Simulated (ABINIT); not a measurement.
## NbAl3: equation of state with PBEsol

The system is NbAl3.

```
Nb Al
1.0
    -1.91698    1.91698    4.29245
     1.91698   -1.91698    4.29245
     1.91698    1.91698   -4.29245
Nb Al
1 3
Cartesian
  0.0000 0.0000 0.0000
  1.9170 0.0000 2.1462
  0.0000 1.9170 2.1462
  0.0000 0.0000 4.2925
```

The cell comes from a database or a generator and needn't be the stable form of this composition.

```yaml
Program: ABINIT 10.8.3 (patched build)
Task: equation of state
Functional: PBEsol
Potentials_or_basis: PseudoDojo NC SR PBEsol v0.4.1 standard
Cutoff: 1116 eV
k_mesh: 10 × 10 × 10
Occupations: fermi-dirac, width 0.05 eV
Spin: no spin polarisation
```

```
Equilibrium volume                        : 15.65 Å³/atom
Bulk modulus at fixed shape and positions : 134 GPa
Pressure derivative of the bulk modulus   : 4.1
```

Energy against volume, from the lowest point:
| volume (Å³/atom) | energy (meV/atom) |
| --- | --- |
| 14.828 | 19.20 |
| 15.143 | 6.75 |
| 15.459 | 0.55 |
| 15.774 | 0.00 |
| 16.089 | 4.54 |
| 16.405 | 13.69 |
| 16.720 | 27.00 |

Wall time 44 min on 1 thread of Arm Neoverse V1, with other jobs on the host, peak memory 0.29 GiB.

Caveat: pressures at fixed basis lie under the slope of the energies; the cell was scaled at fixed shape and fractional positions, which overstates the stiffness of a crystal with free parameters, most of all of layers and chains.
